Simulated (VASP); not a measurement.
Set up this calculation in VASP 6.6.1, as the native input.

```yaml
Task: density of states
Functional: PBEsol
Potentials_or_basis: VASP PAW PBE potentials, release 64 (Nb_sv, B)
Cutoff: 520 eV
k_mesh: 9 × 9 × 8
Occupations: gaussian, width 0.1 eV
Spin: no spin polarisation
k_mesh_for_the_DOS: 14 × 14 × 12
Occupations_for_the_DOS: tetrahedron
Further_INCAR_settings: ALGO = Fast; EDIFF = 1e-07
```

The system is NbB2.

```xyz
3
Lattice="3.0939 0.0000 0.0000 -1.5470 2.6794 0.0000 0.0000 0.0000 3.2904" Properties=species:S:1:pos:R:3 pbc="T T T"
Nb    0.0000    0.0000    0.0000
B     0.0000    1.7863    1.6452
B     1.5470    0.8931    1.6452
```

One way to write it, as run:

POSCAR

```
NbB2                                    
1.0
    3.0939410165      0.0000000000      0.0000000000
   -1.5469705082      2.6794315220      0.0000000000
    0.0000000000      0.0000000000      3.2904098297
  Nb              B             
     1     2
Direct
     0.0000000000000000    0.0000000000000000    0.0000000000000000
     0.3333333300000021    0.6666666699999979    0.5000000000000000
     0.6666666699999979    0.3333333300000021    0.5000000000000000
```

INCAR.step1

```
SYSTEM = NbB2
PREC     = Accurate       ! precision mode
ENCUT    = 520            ! plane-wave cutoff, eV
EDIFF    = 1E-7           ! SCF threshold, eV
ISMEAR   = 0              ! smearing method
SIGMA    = 0.1            ! smearing width, eV
LREAL    = .False.        ! projectors in reciprocal space
LASPH    = .True.         ! aspherical terms in the spheres
NELM     = 60             ! most SCF steps
ALGO     = Fast           ! electronic algorithm
ISIF     = 2              ! what is computed and relaxed
LWAVE    = .False.        ! write WAVECAR
LCHARG   = .True.         ! write CHGCAR
LMAXMIX  = 4              ! l up to which the mixer works
GGA      = PS             ! functional
```

KPOINTS.step1

```
Automatic mesh
0
Gamma
  9 9 8
  0 0 0
```

INCAR.step2

```
SYSTEM = NbB2
PREC     = Accurate       ! precision mode
ENCUT    = 520            ! plane-wave cutoff, eV
EDIFF    = 1E-7           ! SCF threshold, eV
ISMEAR   = -5             ! smearing method
SIGMA    = 0.1            ! smearing width, eV
LREAL    = .False.        ! projectors in reciprocal space
LASPH    = .True.         ! aspherical terms in the spheres
NELM     = 60             ! most SCF steps
ALGO     = Fast           ! electronic algorithm
ISIF     = 2              ! what is computed and relaxed
LWAVE    = .False.        ! write WAVECAR
LCHARG   = .False.        ! write CHGCAR
LMAXMIX  = 4              ! l up to which the mixer works
GGA      = PS             ! functional
LORBIT   = 11             ! projections on sites
NEDOS    = 2001           ! points of the DOS
ICHARG   = 11             ! starting density
```

KPOINTS.step2

```
Automatic mesh
0
Gamma
  14 14 12
  0 0 0
```

Potentials or basis: VASP PAW PBE potentials, release 64 (Nb_sv, B).

The run is started by

```bash
$ cat potpaw_PBE.64/Nb_sv/POTCAR potpaw_PBE.64/B/POTCAR > POTCAR
$ cp INCAR.step1 INCAR
$ cp KPOINTS.step1 KPOINTS
$ mpirun -np 1 vasp_std > vasp.out
$ cp INCAR.step2 INCAR
$ cp KPOINTS.step2 KPOINTS
$ mpirun -np 1 vasp_std > vasp.out
```

Results of the run:

- Valence electrons inside the program's atomic spheres: Nb 10.79; B 1.97

Wall time 100 s on 1 thread of Intel(R) Xeon(R) Platinum 8175M CPU @ 2.50GHz (Skylake/Cascade Lake), with other jobs on the host, peak memory 0.18 GiB.
